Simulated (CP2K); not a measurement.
# HfS2 (P-3m1) in CP2K: notebook, part 2 of 3

CP2K 2026.2. Earlier steps stand in the parts before.

## (3) Band structure, PBE

hfs2_bands.inp

```
&GLOBAL
  PROJECT hfs2_bands
  RUN_TYPE ENERGY_FORCE
  PRINT_LEVEL LOW
&END GLOBAL
&FORCE_EVAL
  METHOD QS
  STRESS_TENSOR ANALYTICAL
  &DFT
    BASIS_SET_FILE_NAME BASIS_MOLOPT_UZH
    POTENTIAL_FILE_NAME POTENTIAL_UZH
    &MGRID
      CUTOFF 500
      REL_CUTOFF 60
      NGRIDS 4
    &END MGRID
    &QS
      METHOD GPW
      EPS_DEFAULT 1.0E-9
    &END QS
    &KPOINTS
      SCHEME MONKHORST-PACK 8 8 5
      GAMMA_CENTERED T
      SYMMETRY T
      SYMMETRY_BACKEND SPGLIB
    &END KPOINTS
    &SCF
      SCF_GUESS ATOMIC
      EPS_SCF 1.0E-6
      MAX_SCF 100
      ADDED_MOS 15
      CHOLESKY OFF
      EPS_EIGVAL 1.0E-7
      &DIAGONALIZATION ON
        ALGORITHM STANDARD
      &END DIAGONALIZATION
      &MIXING ON
        METHOD BROYDEN_MIXING
        ALPHA 0.4
        BETA 1.5
        NBUFFER 8
      &END MIXING
      &SMEAR ON
        METHOD FERMI_DIRAC
        ELECTRONIC_TEMPERATURE [K] 580.226
      &END SMEAR
    &END SCF
    &XC
      &XC_FUNCTIONAL
        &GGA_X_PBE
        &END GGA_X_PBE
        &GGA_C_PBE
        &END GGA_C_PBE
      &END XC_FUNCTIONAL
    &END XC
    &PRINT
      &KPOINTS ON
      &END KPOINTS
      &MULLIKEN ON
      &END MULLIKEN
      &MO ON
        ENERGIES T
        OCCUPATION_NUMBERS T
        &EACH
          QS_SCF 0
        &END EACH
        ADD_LAST NUMERIC
      &END MO
      &LOWDIN ON
      &END LOWDIN
      &HIRSHFELD ON
        SHAPE_FUNCTION DENSITY
      &END HIRSHFELD
      &BAND_STRUCTURE
        FILE_NAME bands.bs
        ADDED_MOS 2
        &KPOINT_SET
          UNITS B_VECTOR
          NPOINTS 8
          SPECIAL_POINT GAMMA 0.00000000 0.00000000 0.00000000
          SPECIAL_POINT M 0.50000000 0.00000000 0.00000000
          SPECIAL_POINT K 0.33333333 0.33333333 0.00000000
          SPECIAL_POINT GAMMA 0.00000000 0.00000000 0.00000000
          SPECIAL_POINT A 0.00000000 0.00000000 0.50000000
          SPECIAL_POINT L 0.50000000 0.00000000 0.50000000
          SPECIAL_POINT H 0.33333333 0.33333333 0.50000000
          SPECIAL_POINT A 0.00000000 0.00000000 0.50000000
        &END KPOINT_SET
        &KPOINT_SET
          UNITS B_VECTOR
          NPOINTS 8
          SPECIAL_POINT L 0.50000000 0.00000000 0.50000000
          SPECIAL_POINT M 0.50000000 0.00000000 0.00000000
        &END KPOINT_SET
        &KPOINT_SET
          UNITS B_VECTOR
          NPOINTS 8
          SPECIAL_POINT K 0.33333333 0.33333333 0.00000000
          SPECIAL_POINT H 0.33333333 0.33333333 0.50000000
        &END KPOINT_SET
      &END BAND_STRUCTURE
    &END PRINT
  &END DFT
  &SUBSYS
    &CELL
      ABC 3.6396641800 3.6396641800 6.0555624700
      ALPHA_BETA_GAMMA 90.0000000000 90.0000000000 120.0000000002
      PERIODIC XYZ
    &END CELL
    &COORD
      SCALED
      Hf  0.0000000000 0.0000000000 0.0000000000
      S   0.3333333333 0.6666666667 0.2360479500
      S   0.6666666667 0.3333333333 0.7639520500
    &END COORD
    &KIND Hf
      BASIS_SET TZVP-MOLOPT-PBE-GTH-q12
      POTENTIAL GTH-PBE-q12
    &END KIND
    &KIND S
      BASIS_SET TZVP-MOLOPT-PBE-GTH-q6
      POTENTIAL GTH-PBE-q6
    &END KIND
    &PRINT
      &ATOMIC_COORDINATES ON
      &END ATOMIC_COORDINATES
      &CELL ON
      &END CELL
      &SYMMETRY ON
      &END SYMMETRY
    &END PRINT
  &END SUBSYS
  &PRINT
    &FORCES ON
    &END FORCES
    &STRESS_TENSOR ON
    &END STRESS_TENSOR
  &END PRINT
&END FORCE_EVAL
```

Potentials or basis: POTENTIAL_UZH Hf GTH-PBE-q12, S GTH-PBE-q6; TZVP-MOLOPT-PBE-GTH basis.

Launch:

```
$ OMP_NUM_THREADS=1 cp2k.psmp -i hfs2_bands.inp -o hfs2_bands.out
```

hfs2_bands.out:

```text

 CP2K| version string:                                       CP2K version 2026.2
 CP2K| Input file name                                            hfs2_bands.inp

 GLOBAL| Force Environment number                                              1
 GLOBAL| Basis set file name                                    BASIS_MOLOPT_UZH
 GLOBAL| Potential file name                                       POTENTIAL_UZH
 GLOBAL| MM Potential file name                                     MM_POTENTIAL
 GLOBAL| Coordinate file name                                      __STD_INPUT__
 GLOBAL| Method name                                                        CP2K
 GLOBAL| Project name                                                 hfs2_bands
 GLOBAL| Run type                                                   ENERGY_FORCE
 GLOBAL| FFT library                                                       FFTW3
[... 6 lines left out ...]
 GLOBAL| Total number of message passing processes                             1
 GLOBAL| Number of threads for this process                                    1
 GLOBAL| CPU model name                          Intel(R) Xeon(R) Platinum 8488C

 CELL| Volume [angstrom^3]:                                            69.471672
 CELL| Vector a [angstrom]:       3.640     0.000     0.000   |a| =     3.639664
 CELL| Vector b [angstrom]:      -1.820     3.152     0.000   |b| =     3.639664
 CELL| Vector c [angstrom]:       0.000     0.000     6.056   |c| =     6.055562
 CELL| Angle (b,c), alpha [degree]:                                    90.000000
 CELL| Angle (a,c), beta  [degree]:                                    90.000000
 CELL| Angle (a,b), gamma [degree]:                                   120.000000
 CELL| Numerically orthorhombic:                                              NO
 CELL| Periodicity                                                           XYZ

 CELL_REF| Volume [angstrom^3]:                                        69.471672
 CELL_REF| Vector a [angstrom     3.640     0.000     0.000   |a| =     3.639664
 CELL_REF| Vector b [angstrom    -1.820     3.152     0.000   |b| =     3.639664
 CELL_REF| Vector c [angstrom     0.000     0.000     6.056   |c| =     6.055562
 CELL_REF| Angle (b,c), alpha [degree]:                                90.000000
 CELL_REF| Angle (a,c), beta  [degree]:                                90.000000
 CELL_REF| Angle (a,b), gamma [degree]:                               120.000000
 CELL_REF| Numerically orthorhombic:                                          NO
 CELL_REF| Periodicity                                                       XYZ
[... 10 lines left out ...]

[... 633 lines left out ...]
 !-----------------------------------------------------------------------------!
                           Hirshfeld Charges

  #Atom  Element  Kind  Ref Charge     Population                    Net charge
      1       Hf     1      12.000         11.625                         0.375
      2       S      2       6.000          6.187                        -0.187
      3       S      2       6.000          6.187                        -0.187

  Total Charge                                                            0.000
 !-----------------------------------------------------------------------------!

 LOWDIN POPULATION ANALYSIS

 #  Atom  Element  Kind  Atomic population                           Net charge
       1     Hf       1         13.138083                             -1.138083
       2     S        2          5.430959                              0.569041
       3     S        2          5.430959                              0.569041
 # Total charge                             24.000000                 -0.000000

 KPOINTS| Band Structure Calculation
 KPOINTS| Number of k-point sets                                               3
 KPOINTS| Number of added MOs/bands                                            2
 KPOINTS| Number of k-points in set    1                                      57
 KPOINTS| In units of b-vector [2pi/Bohr]
 KPOINTS| Special point     1       GAMMA     0.000000     0.000000     0.000000
 KPOINTS| Special point     2           M     0.500000     0.000000     0.000000
 KPOINTS| Special point     3           K     0.333333     0.333333     0.000000
 KPOINTS| Special point     4       GAMMA     0.000000     0.000000     0.000000
 KPOINTS| Special point     5           A     0.000000     0.000000     0.500000
 KPOINTS| Special point     6           L     0.500000     0.000000     0.500000
 KPOINTS| Special point     7           H     0.333333     0.333333     0.500000
 KPOINTS| Special point     8           A     0.000000     0.000000     0.500000
 KPOINTS| Number of k-points in set    2                                       9
 KPOINTS| In units of b-vector [2pi/Bohr]
 KPOINTS| Special point     1           L     0.500000     0.000000     0.500000
 KPOINTS| Special point     2           M     0.500000     0.000000     0.000000
 KPOINTS| Number of k-points in set    3                                       9
 KPOINTS| In units of b-vector [2pi/Bohr]
 KPOINTS| Special point     1           K     0.333333     0.333333     0.000000
 KPOINTS| Special point     2           H     0.333333     0.333333     0.500000

 ENERGY| Total FORCE_EVAL ( QS ) energy [hartree]            -69.894758081080823

 FORCES| Atomic forces [hartree/bohr]
 FORCES|   Atom     x               y               z               |f|
 FORCES|      1 -7.71218719E-13  2.66056194E-12  5.09610476E-09   5.09610552E-09
 FORCES|      2 -6.58490997E-10 -1.28754108E-07  2.31592411E-03   2.31592412E-03
 FORCES|      3  6.59013295E-10  1.28752095E-07 -2.31592921E-03   2.31592921E-03
 FORCES| Sum    -2.48921070E-13  6.47810296E-13  2.26402447E-12
 FORCES| Total atomic force                                       2.36800057E-12

 STRESS| Analytical stress tensor [bar]
 STRESS|                        x                   y                   z
 STRESS|      x        5.01530306315E+03   1.75739071625E-01   9.96907863831E-03
 STRESS|      y        1.75739071625E-01   5.01515835699E+03   4.43188006001E-01
 STRESS|      z        9.96907863831E-03   4.43188006001E-01   1.36437747106E+04
 STRESS| 1/3 Trace                                             7.89141204360E+03
 STRESS| Determinant                                           3.43175575066E+11

 STRESS| Eigenvectors and eigenvalues of the analytical stress tensor [bar]
 STRESS|                        1                   2                   3
 STRESS| Eigenvalues   5.01504064434E+03   5.01542075304E+03   1.36437747334E+04
 STRESS|      x          -0.556436590391      0.830890077491      0.000001156416
 STRESS|      y           0.830890076428      0.556436589608      0.000051362604
 STRESS|      z          -0.000042033206     -0.000029540887      0.999999998680
```

What came out:

| Property | Result |
| --- | --- |
| Free energy | -1901.9331 eV |
| Pressure | 0.8 GPa |
| Largest force | 0.119 eV/Å |
| Band gap on the k mesh | 1.27 eV, indirect (least direct gap 1.98 eV) |
| Band gap along the path | 1.25 eV, indirect (least direct gap 2.04 eV) |
| Mulliken charges | Hf +0.86; S -0.43 e |
| Hirshfeld charges | Hf +0.38; S -0.19 e |

Forces on the atoms (eV/Å):
```
Hf   0.000  0.000  0.000
S    0.000  0.000  0.119
S    0.000  0.000 -0.119
```

Levels at the corners of the path, in eV from the valence-band top:
```csv
point,band 8,band 9,band 10,band 11,band 12,band 13,band 14,band 15,band 16,band 17
Γ,-2.74,-2.74,-0.07,-0.06,-0.06,2.10,2.10,2.82,5.57,5.67
M,-2.83,-2.41,-2.34,-1.72,-1.24,1.39,4.16,4.19,6.50,6.55
K,-3.43,-3.43,-1.99,-1.99,-1.60,2.71,3.81,3.81,5.82,5.82
Γ,-2.74,-2.74,-0.07,-0.06,-0.06,2.10,2.10,2.82,5.57,5.67
A,-2.71,-2.71,-1.59,-0.14,-0.14,2.07,2.07,3.04,5.98,5.98
L,-3.29,-2.52,-2.23,-1.07,-0.89,1.25,4.15,4.24,6.12,6.14
H,-3.58,-3.58,-2.00,-1.72,-1.72,2.88,3.54,3.54,6.34,6.34
A,-2.71,-2.71,-1.59,-0.14,-0.14,2.07,2.07,3.04,5.98,5.98
L,-3.29,-2.52,-2.23,-1.07,-0.89,1.25,4.15,4.24,6.12,6.14
M,-2.83,-2.41,-2.34,-1.72,-1.24,1.39,4.16,4.19,6.50,6.55
K,-3.43,-3.43,-1.99,-1.99,-1.60,2.71,3.81,3.81,5.82,5.82
H,-3.58,-3.58,-2.00,-1.72,-1.72,2.88,3.54,3.54,6.34,6.34
```

Caveat: Mulliken charges move with the basis; spin-orbit coupling is left out, which moves the levels of the heavy elements; this functional lacks dispersion, which binds the layers, so the pressure and a relaxed spacing across them are unreliable; the basis of atomic orbitals isn't converged, which shifts pressures, moduli and gaps.

[end of part 2 of 3]
